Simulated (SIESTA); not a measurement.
Runs of SIESTA 5.4.2 on SnS. Symmetry: Pnma, No. 62, orthorhombic system. Conventional cell: a = 11.200 Å, b = 3.987 Å, c = 4.334 Å, α = 90.00°, β = 90.00°, γ = 90.00°. Sn (site symmetry m) is surrounded by 3 S at 2.63 to 2.67 Å. S (site symmetry m) is surrounded by 3 Sn at 2.63 to 2.67 Å. 

| task | level | potentials or basis | spin | k mesh | gap on the mesh (eV) | pressure (GPa) | largest force (eV/Å) |
| --- | --- | --- | --- | --- | --- | --- | --- |
| band structure | PBE | SG15 1.2 NC or PseudoDojo by element (PBE files), DZP (energy shift 0.002 Ry) | off | 3 × 7 × 6 | 0.97 | 3.9 | (b) |
| band structure | RPBE | PseudoDojo 0.4 standard (PBE files), DZP (energy shift 0.002 Ry) | off | 3 × 7 × 6 | (c) | (a) | 0.49 |
| band structure | PW86PBE | PseudoDojo 0.4 standard (PBE files), DZP (energy shift 0.002 Ry) | off | 3 × 7 × 6 | 1.02 | 7.2 | 0.54 |
| band structure | PBE | PseudoDojo 0.4 standard (PBE files, fully relativistic), DZP (energy shift 0.002 Ry) | non-collinear, zero start, SOC | 2 × 5 × 4 | 0.93 | 3.9 | 0.44 |

Alike in all rows: cell as given; smearing fermi-dirac 0.05 eV; grid cutoff 500 Ry; energy shift 0.002 Ry.

Q: Fill in the values left out.

A: (a) 5.5; (b) 0.50; (c) 0.98.

Caveats: semicore shells carry a single zeta, which can move pressures by several GPa and volumes by a few percent; the mesh misses the band edges, which the band path finds closer together; the basis of atomic orbitals isn't converged, which shifts pressures, moduli and gaps; spin-orbit coupling is left out, which moves the levels of the heavy elements (some runs); the potentials were made for another functional, which shifts forces and pressure (some runs).

A k mesh can miss the band edges, and rows without SOC leave out spin-orbit coupling on Sn.

Wall times with 8 atoms in the input: PBE band structure, 2 min; PW86PBE band structure, 2.3 min; RPBE band structure, 2.4 min; PBE band structure with spin-orbit coupling, 7 min. They ran on one thread of Arm Neoverse V1. The times give a sense of scale, and aren't a controlled comparison. The hosts were shared with other jobs, which can slow a run.
